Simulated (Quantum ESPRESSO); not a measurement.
# ZrO2 (Fm-3m) in Quantum ESPRESSO: further runs, part 2 of 3

Quantum ESPRESSO 7.5. Earlier steps stand in the parts before.

## Step 4: Phonons, PBEsol

The input, pw.in:

```
&CONTROL
  calculation = 'scf'
  prefix = 'pwscf'
  outdir = './tmp'
  pseudo_dir = './pseudo'
  tprnfor = .true.
  tstress = .true.
  disk_io = 'low'
/
&SYSTEM
  ibrav = 0
  nat = 3
  ntyp = 2
  ecutwfc = 45
  ecutrho = 360
  nbnd = 19
  occupations = 'smearing'
  smearing = 'fd'
  degauss = 0.00367493
/
&ELECTRONS
  conv_thr = 6d-10
  electron_maxstep = 120
  mixing_beta = 0.5
/
ATOMIC_SPECIES
Zr    91.2240 zr_pbesol_v1.uspp.F.UPF
O     15.9990 o_pbesol_v1.2.uspp.F.UPF
CELL_PARAMETERS angstrom
   0.0000000000    2.5450727058    2.5450727058
   2.5450727058    0.0000000000    2.5450727058
   2.5450727058    2.5450727058    0.0000000000
ATOMIC_POSITIONS crystal
Zr     0.0000000000    0.0000000000    0.0000000000
O      0.7500000000    0.7500000000    0.7500000000
O      0.2500000000    0.2500000000    0.2500000000
K_POINTS automatic
6 6 6 1 1 1
```

The input, relax.in:

```
&CONTROL
  calculation = 'vc-relax'
  prefix = 'pwscf'
  outdir = './tmp'
  pseudo_dir = './pseudo'
  tprnfor = .true.
  tstress = .true.
  disk_io = 'low'
  nstep = 40
  forc_conv_thr = 0.0001
  etot_conv_thr = 1d-06
/
&SYSTEM
  ibrav = 0
  nat = 3
  ntyp = 2
  ecutwfc = 45
  ecutrho = 360
  nbnd = 19
  occupations = 'smearing'
  smearing = 'fd'
  degauss = 0.00367493
/
&ELECTRONS
  conv_thr = 6d-10
  electron_maxstep = 120
  mixing_beta = 0.5
/
&IONS
  ion_dynamics = 'bfgs'
/
&CELL
  cell_dynamics = 'bfgs'
  press = 0
  press_conv_thr = 0.2
/
ATOMIC_SPECIES
Zr    91.2240 zr_pbesol_v1.uspp.F.UPF
O     15.9990 o_pbesol_v1.2.uspp.F.UPF
CELL_PARAMETERS angstrom
   0.0000000000    2.5450727058    2.5450727058
   2.5450727058    0.0000000000    2.5450727058
   2.5450727058    2.5450727058    0.0000000000
ATOMIC_POSITIONS crystal
Zr     0.0000000000    0.0000000000    0.0000000000
O      0.7500000000    0.7500000000    0.7500000000
O      0.2500000000    0.2500000000    0.2500000000
K_POINTS automatic
6 6 6 1 1 1
```

The input, scf2.in:

```
&CONTROL
  calculation = 'scf'
  prefix = 'pwscf'
  outdir = './tmp'
  pseudo_dir = './pseudo'
  tprnfor = .true.
  tstress = .true.
  disk_io = 'low'
/
&SYSTEM
  ibrav = 0
  nat = 3
  ntyp = 2
  ecutwfc = 45
  ecutrho = 360
  nbnd = 19
  occupations = 'fixed'
/
&ELECTRONS
  conv_thr = 1d-13
  electron_maxstep = 120
  mixing_beta = 0.5
  startingpot = 'file'
  startingwfc = 'file'
/
ATOMIC_SPECIES
Zr    91.2240 zr_pbesol_v1.uspp.F.UPF
O     15.9990 o_pbesol_v1.2.uspp.F.UPF
CELL_PARAMETERS angstrom
   0.0000000000    2.5321754645    2.5321754645
   2.5321754645    0.0000000000    2.5321754645
   2.5321754645    2.5321754645    0.0000000000
ATOMIC_POSITIONS crystal
Zr     0.0000000000    0.0000000000    0.0000000000
O      0.7500000000    0.7500000000    0.7500000000
O      0.2500000000    0.2500000000    0.2500000000
K_POINTS automatic
6 6 6 1 1 1
```

The input, ph.in:

```
phonons of ZrO2
&INPUTPH
  prefix = 'pwscf'
  outdir = './tmp'
  tr2_ph = 1d-16
  fildyn = 'dyn'
  niter_ph = 60
  alpha_mix(1) = 0.7
  epsil = .true.
/
0.0000000000 0.0000000000 0.0000000000
```

The input, dynmat.in:

```
&INPUT
  fildyn = 'dyn'
  asr = 'crystal'
  lperm = .true.
  filout = 'dynmat.disp'
  fileig = 'dynmat.eig'
/
```

The input, dynmat_lo.in:

```
&INPUT
  fildyn = 'dyn'
  asr = 'crystal'
  filout = 'dynmat_lo.disp'
  fileig = 'dynmat_lo.eig'
  q(1) = 0
  q(2) = 0
  q(3) = 1
/
```

Potentials or basis: GBRV 1.5 PBEsol.

Started as:

```sh
OMP_NUM_THREADS=1 pw.x -in pw.in > pw.out
OMP_NUM_THREADS=1 pw.x -in relax.in > relax.out
OMP_NUM_THREADS=1 pw.x -in scf2.in > scf2.out
OMP_NUM_THREADS=1 ph.x -in ph.in > ph.out
OMP_NUM_THREADS=1 dynmat.x -in dynmat.in > dynmat.out
OMP_NUM_THREADS=1 dynmat.x -in dynmat_lo.in > dynmat_lo.out
```

pw.out:

```text
This program is part of the open-source Quantum ESPRESSO suite
     for quantum simulation of materials; please cite
[... 9 lines left out ...]
     --------------------
     sticks:   dense  smooth     PW     G-vecs:    dense   smooth      PW
     Sum        1159     583    187                25749     9185    1639

     Using Slab Decomposition

     bravais-lattice index     =            0
     lattice parameter (alat)  =       6.8016  a.u.
     unit-cell volume          =     222.4985 (a.u.)^3
     number of atoms/cell      =            3
     number of atomic types    =            2
     number of electrons       =        24.00
     number of Kohn-Sham states=           19
     kinetic-energy cutoff     =      45.0000  Ry
     charge density cutoff     =     360.0000  Ry
     scf convergence threshold =      6.0E-10
     mixing beta               =       0.5000
     number of iterations used =            8  plain     mixing
     Exchange-correlation= SLA  PW   PSX  PSC
                           (   1   4  10   8   0   0   0)

     celldm(1)=   6.801647  celldm(2)=   0.000000  celldm(3)=   0.000000
     celldm(4)=   0.000000  celldm(5)=   0.000000  celldm(6)=   0.000000

     crystal axes: (cart. coord. in units of alat)
               a(1) = (   0.000000   0.707107   0.707107 )
               a(2) = (   0.707107   0.000000   0.707107 )
               a(3) = (   0.707107   0.707107   0.000000 )

     reciprocal axes: (cart. coord. in units 2 pi/alat)
               b(1) = ( -0.707107  0.707107  0.707107 )
               b(2) = (  0.707107 -0.707107  0.707107 )
               b(3) = (  0.707107  0.707107 -0.707107 )

     PseudoPot. # 1 for Zr read from file:
     zr_pbesol_v1.uspp.F.UPF
     Pseudo is Ultrasoft + core correction, Zval = 12.0
     Generated by new atomic code, or converted to UPF format
     Using radial grid of  887 points,  6 beta functions with:
                l(1) =   0
                l(2) =   0
                l(3) =   1
                l(4) =   1
                l(5) =   2
                l(6) =   2
     Q(r) pseudized with  6 coefficients,  rinner =    1.200   1.200   1.200
                                                       1.200   1.200

     PseudoPot. # 2 for O  read from file:
     o_pbesol_v1.2.uspp.F.UPF
     Pseudo is Ultrasoft + core correction, Zval =  6.0
     Generated by new atomic code, or converted to UPF format
     Using radial grid of  737 points,  5 beta functions with:
                l(1) =   0
                l(2) =   0
                l(3) =   1
                l(4) =   1
                l(5) =   2
     Q(r) pseudized with  8 coefficients,  rinner =    0.900   0.900   0.900
                                                       0.900   0.900

     atomic species   valence    mass     pseudopotential
     Zr               12.00    91.22400     Zr( 1.00)
     O                 6.00    15.99900     O ( 1.00)

     48 Sym. Ops., with inversion, found

   Cartesian axes

     site n.     atom                  positions (alat units)
         1        Zr     tau(   1) = (   0.0000000   0.0000000   0.0000000  )
         2        O      tau(   2) = (   1.0606602   1.0606602   1.0606602  )
         3        O      tau(   3) = (   0.3535534   0.3535534   0.3535534  )

     number of k points=    28  Fermi-Dirac smearing, width (Ry)=  0.0037
                       cart. coord. in units 2pi/alat
        k(    1) = (   0.0589256   0.0589256   0.0589256), wk =   0.0185185
        k(    2) = (   0.1767767   0.1767767  -0.0589256), wk =   0.0555556
        k(    3) = (   0.2946278   0.2946278  -0.1767767), wk =   0.0555556
        k(    4) = (  -0.2946278  -0.2946278   0.4124790), wk =   0.0555556
        k(    5) = (  -0.1767767  -0.1767767   0.2946278), wk =   0.0555556
        k(    6) = (  -0.0589256  -0.0589256   0.1767767), wk =   0.0555556
[... 20 lines left out ...]
        k(   27) = (   0.2946278   0.2946278   0.2946278), wk =   0.0185185
        k(   28) = (  -0.2946278  -0.2946278   0.8838835), wk =   0.0555556

     Dense  grid:    25749 G-vectors     FFT dimensions: (  45,  45,  45)

     Smooth grid:     9185 G-vectors     FFT dimensions: (  30,  30,  30)

     Check: negative core charge=   -0.000002

     Initial potential from superposition of free atoms

     starting charge      23.9980, renormalised to      24.0000

     negative rho (up, down):  5.976E-02 0.000E+00
     Starting wfcs are   21 randomized atomic wfcs

     Self-consistent Calculation

     iteration #  1     ecut=    45.00 Ry     beta= 0.50
     Davidson diagonalization with overlap
     ethr =  1.00E-02,  avg # of iterations =  3.2

     negative rho (up, down):  6.197E-02 0.000E+00
[... 76 lines left out ...]
     iteration # 10     ecut=    45.00 Ry     beta= 0.50
     Davidson diagonalization with overlap
     ethr =  1.99E-11,  avg # of iterations =  2.0

     negative rho (up, down):  6.455E-02 0.000E+00

     End of self-consistent calculation

          k = 0.0589 0.0589 0.0589 (  1140 PWs)   bands (ev):

   -35.8473 -13.7603 -13.7123 -13.7123  -5.9004  -3.4535   6.8954   6.8954
     7.0213  11.3904  11.4305  11.4305  15.5485  15.5485  18.7452  21.2330
    21.4026  21.4026  26.1280
[... 87 lines left out ...]
   -35.7875 -14.4321 -13.9094 -13.8804  -4.5745  -3.8937   6.2404   8.7765
     8.8446  10.5800  10.6882  11.9439  15.9142  16.7804  18.0888  19.2999
    19.4455  24.4718  26.4493

          k =-0.5303 0.1768-0.0589 (  1131 PWs)   bands (ev):

   -35.7944 -14.3210 -13.9472 -13.8508  -4.4128  -4.1888   6.9959   8.1487
     8.5673  10.5774  11.0268  11.0788  16.2098  16.5187  18.6524  19.1551
    19.7092  23.0304  26.7751

          k =-0.4125 0.0589 0.0589 (  1128 PWs)   bands (ev):
[... 61 lines left out ...]
   -35.7975 -14.3408 -13.9237 -13.7976  -4.7548  -3.9044   7.4990   8.2402
     8.8047  10.0518  10.3241  11.0180  16.0339  16.4298  18.2474  19.7233
    20.3082  22.1041  26.2418

     the Fermi energy is    13.7405 ev

!    total energy              =    -164.06011399 Ry
     estimated scf accuracy    <          1.4E-10 Ry
     smearing contrib. (-TS)   =      -0.00000000 Ry
     internal energy E=F+TS    =    -164.06011399 Ry

     The total energy is F=E-TS. E is the sum of the following terms:
     one-electron contribution =     -23.65667780 Ry
     hartree contribution      =      26.96882743 Ry
     xc contribution           =     -32.24895200 Ry
     ewald contribution        =    -135.12331163 Ry

     convergence has been achieved in  10 iterations

     negative rho (up, down):  6.455E-02 0.000E+00

     Forces acting on atoms (cartesian axes, Ry/au):

     atom    1 type  1   force =    -0.00000000   -0.00000000    0.00000000
     atom    2 type  2   force =     0.00000000    0.00000000   -0.00000000
     atom    3 type  2   force =    -0.00000000   -0.00000000    0.00000000

     Total force =     0.000000     Total SCF correction =     0.000000

     Computing stress (Cartesian axis) and pressure

     negative rho (up, down):  6.455E-02 0.000E+00
          total   stress  (Ry/bohr**3)                   (kbar)     P=      -37.37
  -0.00025404   0.00000000   0.00000000          -37.37        0.00        0.00
   0.00000000  -0.00025404   0.00000000            0.00      -37.37        0.00
   0.00000000   0.00000000  -0.00025404            0.00        0.00      -37.37

=------------------------------------------------------------------------------=
   JOB DONE.
=------------------------------------------------------------------------------=
```

Run time: 3.9 min. Hardware: 1 thread of Intel Xeon Platinum 8488C (Sapphire Rapids), shared host; peak memory 0.14 GiB.

Results:

```
Free energy                                             : -2232.1570 eV
Relaxed volume                                          : 10.82 Å³/atom
Relaxed cell                                            : a = 3.581 Å, b = 3.581 Å, c = 3.581 Å, α = 60.00°, β = 60.00°, γ = 60.00°
Space group after relaxing (to 0.05 Å)                  : Fm-3m (No. 225)
Pressure after relaxing                                 : 0.0 GPa
Electronic dielectric tensor (diagonal)                 : 5.84
Born charges (mean of the diagonal)                     : Zr +5.75; O -2.88 e
Highest phonon frequency at Γ, LO-TO splitting left out : 567 cm⁻¹
Static dielectric tensor (diagonal)                     : 40.92
```

The path:
```csv
step,energy change (eV),largest force (eV/Å),pressure (GPa),volume (Å³)
1,0.0000,0.0000,-3.74,32.97
2,-0.0055,0.0000,0.99,32.35
3,-0.0059,0.0000,-0.02,32.48
4,-0.0059,0.0000,0.00,32.47
```

Final structure:
```
Zr O
1.0
     0.00000    2.53218    2.53218
     2.53218    0.00000    2.53218
     2.53218    2.53218    0.00000
Zr O
1 2
Direct
  0.00000 0.00000 0.00000
  0.75000 0.75000 0.75000
  0.25000 0.25000 0.25000
```

Phonon frequencies in cm⁻¹ (negative: imaginary):
| q point | frequencies |
| --- | --- |
| (0.000, 0.000, 0.000) | 4 4 4 246 246 246 567 567 567 |

Electronic dielectric tensor:
```
5.84 0.00 0.00
0.00 5.84 0.00
0.00 0.00 5.84
```

Born effective charge tensors (e):
atom 1, Zr
```
5.75 0.00 0.00
0.00 5.75 0.00
0.00 0.00 5.75
```
atom 2, O
```
-2.88  0.00  0.00
 0.00 -2.88  0.00
 0.00  0.00 -2.88
```
atom 3, O
```
-2.88  0.00  0.00
 0.00 -2.88  0.00
 0.00  0.00 -2.88
```

Optical modes at Γ, degenerate ones joined, polar ones without the macroscopic field:
```
cm⁻¹  components  symmetry  active in  IR intensity, summed ((D/Å)²/amu)
 246           3       T1u         IR                              96.65
 567           3       T2g      Raman                               0.00
```

Zone-centre frequencies without and with the macroscopic field along z (cm⁻¹):
```
                optical modes in rising order
       without        246 246 246 567 567 567
with the field        246 246 567 567 567 650
```

Static dielectric tensor, electrons and zone-centre modes:
```
40.92  0.00  0.00
 0.00 40.92  0.00
 0.00  0.00 40.92
```

(Part 2 of 3 ends here.)
